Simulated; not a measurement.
## Telling polymorphs of ZrO2 apart by Zr-91

All values are calculated (DFT, r2SCAN, plane waves and PAW, scalar-relativistic, 500 eV cutoff), not measured. Q(Zr-91) = -176.0 mb, I = 5/2. The cells come from the COD and the Materials Project (computed, not necessarily observed phases), with the atoms as given or relaxed (PBE, cell held). Spin–orbit coupling is left out.

**Question.** Rank the structures by their largest Zr-91 |C_Q|, smallest first.
A.
ZrO2
Space group Fm-3m (No. 225); a = 5.0900 Å.

```csv
site,Wyckoff,site symmetry,x,y,z
Zr,4a,m-3m,0.0000,0.0000,0.0000
O,8c,-43m,0.2500,0.2500,0.2500
```
B.
ZrO2
Space group Pbca (No. 61); a = 5.2188, b = 5.3104, c = 10.2164 Å.

```
site  Wyckoff  site symmetry       x       y       z
  Zr       8c              1  0.5409  0.8412  0.1382
  O9       8c              1  0.8346  0.6699  0.0338
 O11       8c              1  0.2489  0.0871  0.2246
```

**Answer.** A (0 MHz), B (23.1 MHz).

Timing: of two timed runs behind this (inputs of 3 to 24 atoms), the shorter took 4.2 s of wall time and the longer 43 s, on one thread of AMD EPYC 9R45 (Zen 5) or Intel Xeon Platinum 8488C (Sapphire Rapids). The hosts were shared, and the program was a development build.
